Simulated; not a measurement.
Space group I4/mmm (No. 139). a = 4.360 Å, b = 4.360 Å, c = 8.811 Å, α = 90.00°, β = 90.00°, γ = 90.00°
```csv
atom,site,symmetry,x,y,z
Cd,4d,-4m2,0.0000,0.5000,0.2500
Cd,2b,4/mmm,0.5000,0.5000,0.0000
Ga,2a,4/mmm,0.0000,0.0000,0.0000
```

Equation of state of this Cd₃Ga structure (not necessarily the ground state), with shape and atoms relaxed at each volume where symmetry leaves them free. It has no gap at any of these volumes. Theory: DFT r2SCAN, scalar-relativistic, plane waves, PAW.

Plane waves to 500 eV, a k mesh through Γ of 14×14×14 on the computed 4-atom cell and Gaussian smearing (0.10 eV); no spin polarisation.

```csv
V (Å³/atom),E − E(largest V) (meV/atom),P (GPa)
19.681,3.09,3.95
20.310,-7.96,1.77
20.938,-11.31,-0.01
21.566,-8.30,-1.49
22.194,0.00,-2.69
```

Fit a third-order Birch–Murnaghan equation to E(V).

V0 = 20.94 Å³/atom, B0 = 54 GPa, B0' = 5.2.

Cost: 5 runs of about 8.9 core-minutes in all, on Intel Xeon 6975P-C (Granite Rapids) (shared hosts).